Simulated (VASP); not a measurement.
TiP under changes of volume

One of the cells (19.283 Å³/atom); the others are scaled copies at fixed shape and fractional positions:

```
CELL_PARAMETERS angstrom
4.26195 0.00000 0.00000
-2.13098 3.69096 0.00000
0.00000 0.00000 4.90318
ATOMIC_POSITIONS crystal
Ti 0.33333 0.66667 0.25000
Ti 0.66667 0.33333 0.75000
P 0.66667 0.33333 0.25000
P 0.33333 0.66667 0.75000
```

The cell comes from a database or a generator and needn't be the stable form of this composition.

| Quantity | Value |
| --- | --- |
| Program | VASP 6.6.1 |
| Functional | PBE |
| Potentials or basis | VASP PAW PBE potentials, release 64 (Ti_sv, P) |
| Cutoff | 520 eV |
| k mesh | 7 × 7 × 6 |
| Occupations | fermi-dirac, width 0.05 eV |
| Spin | no spin polarisation |

```tsv
volume (Å³/atom)	energy over the lowest point (meV/atom)	pressure (GPa)
17.770	22.84	7.4
18.148	8.59	4.7
18.526	?	?
19.283	0.00	-2.0
19.661	6.78	-3.8
20.039	17.64	-5.4
```

**Question.** What does the run at 18.526 Å³/atom give?

**Answer.** Energy over the lowest point 0.41 meV/atom; pressure 2.2 GPa.

Worked out: A Birch-Murnaghan fit of order 3 (a polynomial in V^(-2/3)) to the other rows has its minimum at 18.91 Å³/atom with B0 = V·E''(V) = 105 GPa and B' = 4.0 at fixed shape and positions, which overstates the stiffness. It gives 0.41 meV/atom at 18.526 Å³/atom, against the run's 0.41, and -dE/dV = 2.3 GPa, against 2.2.

Energies are extrapolated to zero smearing.

Cost: 6 timed runs behind this (PBE equation of state; inputs of 4 atoms) took 25 to 31 s of wall time each (median 27 s), on one MPI rank of AMD EPYC 9R45 (Zen 5). Launch command: `mpirun -np 1 vasp_std > vasp.out`. The hosts were shared, so the times are rough.
